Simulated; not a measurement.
**TaAl3: a short molecular-dynamics run**

Aim: set TaAl3 (a database structure, 4 atoms, not relaxed) in motion for 30 steps of 1 fs at constant energy, with velocities drawn for 600 K, and see how temperature, energy and positions respond.

All numbers below are computed with an electronic-structure code (DFT PBE, plane waves, PAW, scalar-relativistic, no spin polarisation).

The cell holds 4 atoms (Al3Ta): a = 3.857 Å, b = 3.857 Å, c = 5.082 Å, α = 67.70°, β = 67.70°, γ = 90.00°.

As a file:

```xyz
4
Lattice="0.0000 3.8572 0.0000 3.8572 0.0000 0.0000 1.9286 1.9286 -4.2879" Properties=species:S:1:pos:R:3 pbc="T T T"
Ta    1.9286    1.9286    0.0000
Al    0.0000    0.0000    0.0000
Al    1.9286    3.8572   -2.1439
Al    3.8572    1.9286   -2.1439
```

The structure above is the start of the run; the results belong to its end.

| quantity | value |
| --- | --- |
| length | 30 steps of 1 fs |
| temperature, first and last step | 600 and 52 K |
| temperature, second half | mean 89 K, from 23 to 246 K |
| potential energy, second half | +50 meV/atom from the start |
| largest change of the total energy | 0.05 meV/atom |
| mean square displacement, second half | Al 0.014, Ta 0.000 Å² |

In words: The temperature starts at 600 K and averages 89 K in the second half, where it ranges from 23 to 246 K. The total energy strays from its start by at most 0.05 meV/atom, 0.2 % of the mean kinetic energy, which is good for a step of 1 fs. The farthest move is 0.15 Å, against a mean nearest distance of 2.7 Å at the start: no atom has changed site so far. Averages from a run of 30 fs with 4 atoms are rough.

Which input would start the first run of this session?

A: The one that was run. It is one of several that fit.

Contents of input.yaml:

```yaml
crystal:
  lattice:
    - [0.0, 3.85718, 0.0]
    - [3.85718, 0.0, 0.0]
    - [1.92859, 1.92859, -4.287864]
  atoms:
    - { symbol: Ta, position: [0.5, 0.5, 0.0] }
    - { symbol: Al, position: [0.0, 0.0, 0.0] }
    - { symbol: Al, position: [0.75, 0.25, 0.5] }
    - { symbol: Al, position: [0.25, 0.75, 0.5] }
kpoints:
  mp_grid: { grid: [4, 4, 4] }
magnetization:
  spin_polarized: false
scf:
  occupations: { method: cold, width: 0.15 }
hamiltonian:
  pseudopotentials: { kind: paw }
  xc: pbe
basis:
  ecutwfc: 420
md:
  timestep: 1.0
  n_steps: 30
  ensemble: nve
  temperature: 600.0
  initial_velocities: maxwell_boltzmann
  seed: 173847
```

The run is started by

```
dft run input.yaml --threads 2 --pin off --max-ram 2560MiB --backend cpu --events-out ev --progress --plain --runs-dir out
```

Timing: the run behind this (4 atoms in its input) took 14 s (wall time) on 2 threads of Intel Xeon 6975P-C (Granite Rapids). The host was shared with other jobs. The program was a development build.
